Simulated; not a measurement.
Band table of SrGaGeH

```
CELL_PARAMETERS angstrom
4.22210 0.00000 0.00000
-2.11105 3.65645 0.00000
0.00000 0.00000 4.96910
ATOMIC_POSITIONS crystal
Sr 0.00000 0.00000 0.00000
Ga 0.66667 0.33333 0.55850
Ge 0.33333 0.66667 0.44020
H 0.66667 0.33333 0.90560
```

Atoms are numbered in the order listed.

The cell is COD entry 4124013, as deposited and not checked against the literature; nothing was relaxed.

All numbers below come from DFT, PBE, all-electron LAPW, scalar-relativistic.

Numerical set-up: a Γ-centred 8×8×6 k mesh, Fermi–Dirac smearing of 0.03 eV, basis error target 1 meV/atom, no spin polarisation.

Path points, in fractions of the reciprocal vectors: Γ (0.000, 0.000, 0.000), M (0.500, 0.000, 0.000), K (0.333, 0.333, 0.000), A (0.000, 0.000, 0.500), L (0.500, 0.000, 0.500), H (0.333, 0.333, 0.500). Levels in eV from the valence-band top; bands 24 to 42, counted from the lowest band of the run. The gap is 0.52 eV, direct at A (0, 0, 0.5).

```
# k(1/Å) point b24 b25 b26 b27 b28 b29 b30 b31 b32 b33 b34 b35 b36 b37 b38 b39 b40 b41 b42
0.000 Γ -17.45 -17.27 -17.27 -14.91 -14.84 -14.84 -14.80 -14.80 -10.48 -4.88 -1.73 -0.56 -0.56 0.74 3.44 3.44 4.22 4.44 4.44
0.061 - -17.45 -17.28 -17.27 -14.91 -14.84 -14.84 -14.80 -14.80 -10.46 -4.89 -1.73 -0.70 -0.58 0.89 3.27 3.44 4.22 4.43 4.43
0.123 - -17.45 -17.29 -17.28 -14.91 -14.84 -14.84 -14.80 -14.80 -10.42 -4.92 -1.73 -1.01 -0.63 1.23 2.96 3.43 4.03 4.39 4.40
0.184 - -17.45 -17.30 -17.28 -14.91 -14.84 -14.84 -14.80 -14.80 -10.35 -4.97 -1.76 -1.30 -0.70 1.56 2.72 3.43 3.78 4.27 4.36
0.245 - -17.44 -17.32 -17.28 -14.91 -14.84 -14.84 -14.80 -14.80 -10.25 -5.05 -1.94 -1.44 -0.80 1.68 2.72 3.46 3.53 4.09 4.31
0.307 - -17.44 -17.35 -17.29 -14.91 -14.84 -14.84 -14.80 -14.80 -10.12 -5.16 -2.22 -1.44 -0.91 1.57 2.92 3.33 3.48 3.93 4.30
0.368 - -17.44 -17.38 -17.29 -14.91 -14.85 -14.84 -14.80 -14.80 -9.97 -5.32 -2.50 -1.38 -1.03 1.39 2.90 3.23 3.50 4.01 4.32
0.430 - -17.43 -17.40 -17.30 -14.90 -14.85 -14.83 -14.80 -14.80 -9.79 -5.51 -2.74 -1.30 -1.15 1.21 2.70 3.10 3.50 4.39 4.41
0.491 - -17.44 -17.42 -17.30 -14.90 -14.85 -14.83 -14.80 -14.80 -9.59 -5.75 -2.94 -1.26 -1.21 1.07 2.46 2.96 3.47 4.56 4.85
0.552 - -17.46 -17.42 -17.31 -14.90 -14.85 -14.83 -14.81 -14.80 -9.38 -6.02 -3.10 -1.36 -1.11 0.95 2.23 2.86 3.42 4.76 5.30
0.614 - -17.48 -17.42 -17.31 -14.90 -14.85 -14.83 -14.81 -14.80 -9.15 -6.31 -3.22 -1.45 -1.02 0.84 2.04 2.81 3.38 4.98 5.67
0.675 - -17.50 -17.42 -17.32 -14.90 -14.85 -14.83 -14.81 -14.80 -8.91 -6.60 -3.31 -1.51 -0.93 0.74 1.90 2.80 3.33 5.21 5.88
0.736 - -17.52 -17.41 -17.32 -14.89 -14.85 -14.83 -14.81 -14.80 -8.69 -6.88 -3.37 -1.57 -0.85 0.66 1.81 2.81 3.30 5.42 5.89
0.798 - -17.52 -17.41 -17.32 -14.89 -14.85 -14.83 -14.81 -14.79 -8.50 -7.09 -3.40 -1.60 -0.80 0.59 1.76 2.84 3.28 5.56 5.83
0.859 M -17.53 -17.41 -17.32 -14.89 -14.85 -14.83 -14.81 -14.79 -8.43 -7.17 -3.41 -1.61 -0.78 0.57 1.74 2.85 3.27 5.62 5.79
0.895 - -17.53 -17.41 -17.32 -14.89 -14.85 -14.83 -14.81 -14.79 -8.42 -7.17 -3.41 -1.65 -0.78 0.61 1.74 2.82 3.32 5.62 5.78
0.930 - -17.53 -17.41 -17.33 -14.89 -14.85 -14.83 -14.81 -14.79 -8.41 -7.17 -3.41 -1.76 -0.78 0.72 1.77 2.77 3.43 5.64 5.73
0.965 - -17.52 -17.41 -17.33 -14.89 -14.85 -14.83 -14.81 -14.79 -8.39 -7.17 -3.41 -1.93 -0.78 0.86 1.82 2.72 3.58 5.65 5.67
1.001 - -17.52 -17.41 -17.34 -14.89 -14.85 -14.83 -14.81 -14.80 -8.37 -7.16 -3.42 -2.12 -0.78 0.98 1.91 2.69 3.76 5.55 5.70
1.036 - -17.52 -17.41 -17.34 -14.89 -14.85 -14.83 -14.81 -14.80 -8.34 -7.16 -3.42 -2.31 -0.79 1.06 2.06 2.71 3.94 5.44 5.73
1.072 - -17.51 -17.41 -17.35 -14.89 -14.86 -14.83 -14.81 -14.80 -8.30 -7.16 -3.44 -2.49 -0.79 1.09 2.22 2.80 4.14 5.31 5.77
1.107 - -17.51 -17.41 -17.36 -14.89 -14.86 -14.82 -14.81 -14.80 -8.25 -7.16 -3.46 -2.65 -0.80 1.08 2.34 2.98 4.34 5.18 5.79
1.143 - -17.50 -17.41 -17.37 -14.89 -14.86 -14.82 -14.81 -14.80 -8.20 -7.17 -3.50 -2.78 -0.80 1.07 2.42 3.25 4.55 5.05 5.81
1.178 - -17.49 -17.41 -17.38 -14.89 -14.86 -14.82 -14.81 -14.80 -8.14 -7.19 -3.56 -2.87 -0.81 1.04 2.48 3.54 4.74 4.96 5.80
1.214 - -17.49 -17.41 -17.39 -14.88 -14.86 -14.82 -14.81 -14.80 -8.09 -7.21 -3.63 -2.93 -0.82 1.01 2.53 3.81 4.85 5.00 5.78
1.249 - -17.48 -17.41 -17.40 -14.88 -14.86 -14.82 -14.81 -14.80 -8.02 -7.24 -3.69 -2.96 -0.82 0.99 2.58 4.00 4.92 5.17 5.72
1.284 - -17.47 -17.41 -17.41 -14.88 -14.86 -14.82 -14.81 -14.80 -7.97 -7.28 -3.75 -2.98 -0.82 0.96 2.63 4.08 5.08 5.32 5.65
1.320 - -17.47 -17.42 -17.41 -14.88 -14.86 -14.82 -14.81 -14.80 -7.92 -7.31 -3.78 -2.99 -0.83 0.95 2.66 4.09 5.27 5.43 5.56
1.355 K -17.47 -17.42 -17.41 -14.88 -14.86 -14.82 -14.81 -14.80 -7.91 -7.32 -3.79 -2.99 -0.83 0.94 2.67 4.09 5.39 5.47 5.49
1.426 - -17.47 -17.41 -17.41 -14.88 -14.86 -14.82 -14.81 -14.80 -7.99 -7.25 -3.74 -2.98 -0.83 0.97 2.62 4.10 5.19 5.39 5.48
1.497 - -17.48 -17.41 -17.40 -14.88 -14.86 -14.82 -14.81 -14.80 -8.20 -7.07 -3.61 -2.96 -0.84 1.05 2.51 4.03 4.92 5.24 5.41
1.568 - -17.48 -17.41 -17.38 -14.89 -14.86 -14.82 -14.81 -14.80 -8.47 -6.83 -3.42 -2.92 -0.86 1.19 2.38 3.81 4.64 5.03 5.56
1.639 - -17.48 -17.41 -17.36 -14.89 -14.86 -14.82 -14.81 -14.80 -8.76 -6.56 -3.22 -2.82 -0.91 1.40 2.28 3.50 4.34 4.80 5.76
1.710 - -17.47 -17.42 -17.35 -14.89 -14.85 -14.83 -14.81 -14.80 -9.05 -6.27 -3.05 -2.62 -0.99 1.66 2.22 3.19 4.05 4.59 5.71
1.780 - -17.45 -17.42 -17.33 -14.90 -14.85 -14.83 -14.81 -14.80 -9.32 -5.99 -2.92 -2.32 -1.08 1.97 2.22 2.92 3.77 4.41 5.51
1.851 - -17.43 -17.42 -17.32 -14.90 -14.85 -14.83 -14.81 -14.80 -9.58 -5.72 -2.78 -1.97 -1.19 2.24 2.28 2.77 3.49 4.27 5.27
1.922 - -17.43 -17.39 -17.30 -14.90 -14.85 -14.83 -14.80 -14.80 -9.80 -5.47 -2.59 -1.63 -1.28 2.31 2.36 2.92 3.24 4.15 5.04
1.993 - -17.44 -17.37 -17.29 -14.91 -14.85 -14.84 -14.80 -14.80 -10.00 -5.27 -2.35 -1.40 -1.27 2.28 2.39 3.07 3.28 4.07 4.83
2.064 - -17.44 -17.34 -17.29 -14.91 -14.84 -14.84 -14.80 -14.80 -10.17 -5.11 -2.07 -1.44 -1.01 2.13 2.41 3.10 3.66 4.03 4.65
2.135 - -17.45 -17.31 -17.28 -14.91 -14.84 -14.84 -14.80 -14.80 -10.30 -5.00 -1.81 -1.38 -0.80 1.78 2.58 3.25 3.92 4.11 4.53
2.206 - -17.45 -17.29 -17.28 -14.91 -14.84 -14.84 -14.80 -14.80 -10.40 -4.93 -1.73 -1.10 -0.66 1.35 2.87 3.38 4.05 4.31 4.45
2.276 - -17.45 -17.28 -17.27 -14.91 -14.84 -14.84 -14.80 -14.80 -10.46 -4.90 -1.73 -0.75 -0.58 0.94 3.22 3.43 4.21 4.41 4.43
2.347 Γ -17.45 -17.27 -17.27 -14.91 -14.84 -14.84 -14.80 -14.80 -10.48 -4.88 -1.73 -0.56 -0.56 0.74 3.44 3.44 4.22 4.44 4.44
2.393 - -17.45 -17.27 -17.27 -14.91 -14.84 -14.84 -14.80 -14.80 -10.47 -4.91 -1.71 -0.56 -0.56 0.74 3.39 3.39 4.22 4.40 4.40
2.438 - -17.46 -17.27 -17.27 -14.91 -14.84 -14.84 -14.80 -14.80 -10.45 -4.98 -1.65 -0.54 -0.54 0.76 3.26 3.26 4.22 4.31 4.31
2.483 - -17.46 -17.27 -17.27 -14.91 -14.84 -14.84 -14.80 -14.80 -10.43 -5.08 -1.55 -0.52 -0.52 0.79 3.10 3.10 4.17 4.20 4.20
2.528 - -17.46 -17.27 -17.27 -14.91 -14.84 -14.84 -14.80 -14.80 -10.39 -5.21 -1.43 -0.48 -0.48 0.82 2.93 2.93 4.04 4.06 4.06
2.573 - -17.47 -17.27 -17.27 -14.91 -14.84 -14.84 -14.80 -14.80 -10.34 -5.37 -1.28 -0.44 -0.44 0.86 2.76 2.76 3.87 3.91 3.91
2.618 - -17.48 -17.27 -17.27 -14.91 -14.84 -14.84 -14.80 -14.80 -10.28 -5.53 -1.13 -0.40 -0.40 0.89 2.60 2.60 3.70 3.75 3.75
2.663 - -17.49 -17.27 -17.27 -14.91 -14.84 -14.84 -14.80 -14.80 -10.22 -5.69 -0.97 -0.34 -0.34 0.91 2.45 2.45 3.55 3.59 3.59
2.709 - -17.49 -17.27 -17.27 -14.91 -14.84 -14.84 -14.80 -14.80 -10.16 -5.85 -0.80 -0.29 -0.29 0.91 2.31 2.31 3.43 3.44 3.44
2.754 - -17.50 -17.27 -17.27 -14.91 -14.84 -14.84 -14.80 -14.80 -10.09 -6.00 -0.64 -0.23 -0.23 0.88 2.19 2.19 3.30 3.30 3.34
2.799 - -17.51 -17.27 -17.27 -14.91 -14.84 -14.84 -14.80 -14.80 -10.04 -6.13 -0.47 -0.17 -0.17 0.83 2.08 2.08 3.18 3.18 3.30
2.844 - -17.51 -17.27 -17.27 -14.91 -14.84 -14.84 -14.80 -14.80 -9.98 -6.24 -0.31 -0.12 -0.12 0.74 1.99 1.99 3.09 3.09 3.29
2.889 - -17.52 -17.27 -17.27 -14.91 -14.84 -14.84 -14.80 -14.80 -9.94 -6.33 -0.17 -0.08 -0.08 0.65 1.93 1.93 3.01 3.01 3.29
2.934 - -17.52 -17.27 -17.27 -14.91 -14.84 -14.84 -14.80 -14.80 -9.92 -6.38 -0.06 -0.06 -0.05 0.56 1.89 1.89 2.97 2.97 3.30
2.980 A -17.52 -17.27 -17.27 -14.91 -14.84 -14.84 -14.80 -14.80 -9.91 -6.40 -0.05 -0.05 0.00 0.52 1.87 1.87 2.96 2.96 3.31
3.041 - -17.52 -17.27 -17.27 -14.91 -14.84 -14.84 -14.80 -14.80 -9.90 -6.38 -0.41 -0.11 -0.03 0.81 1.94 1.95 2.93 2.99 3.39
3.102 - -17.51 -17.28 -17.27 -14.91 -14.84 -14.84 -14.80 -14.80 -9.87 -6.35 -0.96 -0.25 -0.16 1.17 2.10 2.19 2.92 3.08 3.59
3.164 - -17.51 -17.30 -17.28 -14.90 -14.84 -14.84 -14.80 -14.80 -9.82 -6.29 -1.52 -0.45 -0.33 1.37 2.32 2.52 3.03 3.25 3.86
3.225 - -17.51 -17.32 -17.28 -14.90 -14.85 -14.84 -14.80 -14.80 -9.75 -6.22 -2.06 -0.67 -0.53 1.47 2.56 2.69 3.42 3.48 4.20
3.286 - -17.50 -17.34 -17.28 -14.90 -14.85 -14.84 -14.80 -14.80 -9.66 -6.14 -2.57 -0.89 -0.74 1.52 2.79 2.81 3.78 3.92 4.60
3.348 - -17.49 -17.37 -17.29 -14.90 -14.85 -14.83 -14.81 -14.80 -9.55 -6.06 -3.04 -1.09 -0.93 1.52 2.89 3.05 4.13 4.36 5.06
3.409 - -17.48 -17.39 -17.30 -14.90 -14.85 -14.83 -14.81 -14.80 -9.43 -6.01 -3.46 -1.29 -1.11 1.51 3.01 3.31 4.49 4.63 5.53
3.471 - -17.48 -17.42 -17.30 -14.90 -14.85 -14.83 -14.81 -14.80 -9.29 -5.99 -3.81 -1.46 -1.27 1.50 3.13 3.57 4.68 4.86 5.73
3.532 - -17.47 -17.44 -17.31 -14.89 -14.85 -14.83 -14.81 -14.80 -9.13 -6.03 -4.06 -1.61 -1.40 1.48 3.23 3.86 4.60 5.20 5.65
3.593 - -17.47 -17.46 -17.31 -14.89 -14.85 -14.83 -14.81 -14.80 -8.97 -6.13 -4.22 -1.73 -1.51 1.46 3.30 4.16 4.48 5.49 5.56
3.655 - -17.49 -17.45 -17.31 -14.89 -14.85 -14.83 -14.81 -14.79 -8.81 -6.29 -4.29 -1.83 -1.59 1.45 3.32 4.38 4.47 5.56 5.72
3.716 - -17.50 -17.45 -17.32 -14.89 -14.85 -14.83 -14.81 -14.79 -8.67 -6.45 -4.32 -1.89 -1.64 1.44 3.29 4.32 4.79 5.64 5.88
3.777 - -17.51 -17.45 -17.32 -14.89 -14.86 -14.82 -14.81 -14.79 -8.57 -6.58 -4.32 -1.94 -1.68 1.44 3.25 4.28 5.09 5.77 5.94
3.839 L -17.51 -17.45 -17.32 -14.89 -14.86 -14.82 -14.81 -14.79 -8.53 -6.63 -4.32 -1.95 -1.69 1.44 3.24 4.27 5.24 5.86 5.86
3.874 - -17.51 -17.45 -17.32 -14.89 -14.86 -14.82 -14.81 -14.79 -8.52 -6.63 -4.32 -1.98 -1.68 1.47 3.23 4.27 5.21 5.84 5.88
3.910 - -17.51 -17.45 -17.32 -14.89 -14.86 -14.82 -14.81 -14.79 -8.51 -6.64 -4.31 -2.05 -1.66 1.57 3.21 4.28 5.12 5.79 5.91
3.945 - -17.51 -17.45 -17.33 -14.89 -14.86 -14.83 -14.81 -14.79 -8.49 -6.66 -4.30 -2.14 -1.63 1.72 3.18 4.30 5.00 5.73 5.90
3.981 - -17.50 -17.45 -17.33 -14.89 -14.86 -14.83 -14.81 -14.79 -8.46 -6.69 -4.29 -2.26 -1.60 1.91 3.13 4.32 4.89 5.66 5.86
4.016 - -17.50 -17.45 -17.34 -14.89 -14.86 -14.83 -14.81 -14.79 -8.43 -6.72 -4.28 -2.39 -1.57 2.14 3.06 4.35 4.79 5.61 5.81
4.051 - -17.50 -17.44 -17.35 -14.88 -14.86 -14.83 -14.81 -14.79 -8.38 -6.76 -4.26 -2.51 -1.54 2.40 2.98 4.38 4.71 5.55 5.76
4.087 - -17.49 -17.44 -17.36 -14.88 -14.86 -14.83 -14.81 -14.79 -8.33 -6.81 -4.24 -2.64 -1.50 2.66 2.89 4.42 4.66 5.51 5.72
4.122 - -17.48 -17.44 -17.37 -14.88 -14.86 -14.83 -14.80 -14.80 -8.28 -6.87 -4.22 -2.75 -1.47 2.79 2.93 4.45 4.63 5.46 5.71
4.158 - -17.48 -17.44 -17.38 -14.88 -14.86 -14.83 -14.80 -14.80 -8.22 -6.93 -4.20 -2.86 -1.43 2.69 3.20 4.46 4.65 5.41 5.71
4.193 - -17.47 -17.44 -17.39 -14.88 -14.86 -14.83 -14.80 -14.80 -8.15 -7.00 -4.18 -2.94 -1.40 2.60 3.44 4.44 4.71 5.36 5.73
4.229 - -17.46 -17.44 -17.40 -14.88 -14.86 -14.83 -14.80 -14.80 -8.09 -7.06 -4.16 -3.01 -1.38 2.52 3.66 4.42 4.78 5.31 5.67
4.264 - -17.46 -17.44 -17.41 -14.88 -14.86 -14.83 -14.80 -14.80 -8.03 -7.12 -4.15 -3.06 -1.36 2.46 3.82 4.39 4.86 5.25 5.60
4.299 - -17.45 -17.44 -17.41 -14.88 -14.86 -14.83 -14.80 -14.80 -7.99 -7.17 -4.14 -3.09 -1.34 2.42 3.93 4.36 4.94 5.20 5.55
4.335 H -17.45 -17.44 -17.42 -14.88 -14.86 -14.83 -14.80 -14.80 -7.97 -7.19 -4.14 -3.10 -1.34 2.41 3.97 4.35 4.98 5.16 5.54
4.406 - -17.46 -17.44 -17.41 -14.88 -14.86 -14.83 -14.80 -14.80 -8.04 -7.11 -4.15 -3.06 -1.35 2.46 3.85 4.38 4.86 5.24 5.60
4.477 - -17.46 -17.44 -17.39 -14.88 -14.86 -14.83 -14.80 -14.80 -8.21 -6.92 -4.17 -2.97 -1.39 2.60 3.62 4.39 4.68 5.23 5.75
4.547 - -17.47 -17.45 -17.37 -14.88 -14.86 -14.83 -14.80 -14.80 -8.43 -6.68 -4.19 -2.82 -1.41 2.80 3.35 4.28 4.62 5.03 5.92
4.618 - -17.46 -17.45 -17.36 -14.89 -14.86 -14.83 -14.80 -14.80 -8.65 -6.42 -4.20 -2.64 -1.41 2.90 3.20 4.08 4.67 4.75 5.96
4.689 - -17.46 -17.45 -17.34 -14.89 -14.85 -14.83 -14.81 -14.80 -8.88 -6.20 -4.15 -2.43 -1.36 2.70 3.30 3.90 4.43 4.77 5.85
4.760 - -17.47 -17.43 -17.33 -14.89 -14.85 -14.83 -14.81 -14.80 -9.08 -6.04 -4.01 -2.19 -1.27 2.45 3.30 3.78 4.11 4.87 5.83
4.831 - -17.47 -17.41 -17.31 -14.89 -14.85 -14.83 -14.81 -14.80 -9.27 -5.98 -3.75 -1.93 -1.12 2.21 3.18 3.66 3.82 4.93 5.93
4.902 - -17.48 -17.38 -17.30 -14.90 -14.85 -14.83 -14.81 -14.80 -9.44 -6.01 -3.37 -1.64 -0.94 2.00 3.01 3.47 3.54 4.84 5.61
4.973 - -17.49 -17.36 -17.29 -14.90 -14.85 -14.84 -14.81 -14.80 -9.58 -6.08 -2.89 -1.33 -0.73 1.81 2.84 3.24 3.29 4.51 5.02
5.043 - -17.50 -17.33 -17.28 -14.90 -14.85 -14.84 -14.80 -14.80 -9.70 -6.17 -2.35 -1.01 -0.52 1.64 2.65 3.00 3.08 4.00 4.47
5.114 - -17.51 -17.31 -17.28 -14.90 -14.84 -14.84 -14.80 -14.80 -9.79 -6.26 -1.75 -0.68 -0.32 1.47 2.42 2.70 2.95 3.47 4.02
5.185 - -17.51 -17.29 -17.27 -14.91 -14.84 -14.84 -14.80 -14.80 -9.86 -6.33 -1.12 -0.37 -0.15 1.25 2.17 2.29 2.91 3.15 3.67
5.256 - -17.52 -17.27 -17.27 -14.91 -14.84 -14.84 -14.80 -14.80 -9.90 -6.38 -0.49 -0.13 -0.04 0.88 1.96 1.97 2.93 3.00 3.41
5.327 A -17.52 -17.27 -17.27 -14.91 -14.84 -14.84 -14.80 -14.80 -9.91 -6.40 -0.05 -0.05 0.00 0.52 1.87 1.87 2.96 2.96 3.31
```

The run behind this (4 atoms in its input) took 75 s of wall time on one thread of Intel Xeon 6975P-C (Granite Rapids). Command: `dft run input.yaml --threads 1 --pin off --max-ram 3072MiB --backend cpu --events-out ev --progress --plain --runs-dir out`. The host was shared with other jobs. The program was a development build.
